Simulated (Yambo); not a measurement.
# InP in Yambo: convergence with bands in self energy

Crystal: InP.

```xyz
4
Lattice="4.1681 0.0000 0.0000 -2.0841 3.6097 0.0000 0.0000 0.0000 6.8400" Properties=species:S:1:pos:R:3 pbc="T T T"
In    0.0000    2.4065    0.0013
In    2.0841    1.2032    3.4213
P     0.0000    2.4065    2.5637
P     2.0841    1.2032    5.9837
```

Measurements of this composition are mostly on another form, of space group No. 216.

| Property | Result |
| --- | --- |
| Program | Yambo 5.3.0 |
| Task | G0W0 quasiparticle levels |
| Functional | LDA |
| Potentials or basis | PseudoDojo 0.4.1 SR LDA stringent |
| Cutoff | 1007 eV |
| Density cutoff | 4027 eV |
| k mesh | 3 × 3 × 4 |
| Occupations | fixed |
| Spin | no spin polarisation |
| k mesh of the self-consistent run | 6 × 6 × 4 |
| Form of the LDA | PW92 |
| Random integration of the Coulomb term | yes |
| Direction of the field or of q to 0 | x + y + z |
| Broadening | 0.1 eV |
| States corrected | Γ and the k points of the band edges |
| Frequency dependence of W | plasmon pole |
| Terminator of the band sum in the self-energy | none |
| Quasiparticle equation | linearised (Newton) |
| Imaginary frequency of the plasmon-pole fit | 27.2114 eV |
| Bands in the response | 146 |
| Bands in the self-energy | 46 |
| Cutoff of the response matrix | 12 Ry |
| Cutoff of exchange and Vxc | 74 Ry |
| Bands corrected (first, last) | [25, 27] |

These are the settings of the first run; the series varies bands in self energy, with any setting tied to it.

```csv
bands in self energy,quasiparticle gap at the points computed (eV)
46,1.303
66,1.327
106,1.310
146,1.314
```

Against the tightest run, the quasiparticle gap at the points computed stays within 0.05 eV from 46 on. The tightest run that finished is the yardstick and may itself not be fully converged.

Caveat, for the tightest run too: the k mesh is coarse (spacing up to 0.58 Å⁻¹), so the values aren't converged; this version prints the column dSc/dw multiplied by 27.2; spin-orbit coupling is left out, which moves the levels of the heavy elements; an odd mesh through Γ misses points on the zone boundary, where band edges often lie.

Time and hardware: 4 timed runs behind this (inputs of 4 atoms) needed 64 s to 2.9 min of wall time each, on one thread of Arm Neoverse V1. The hosts were shared with other jobs. The ground-state runs before Yambo's aren't counted.
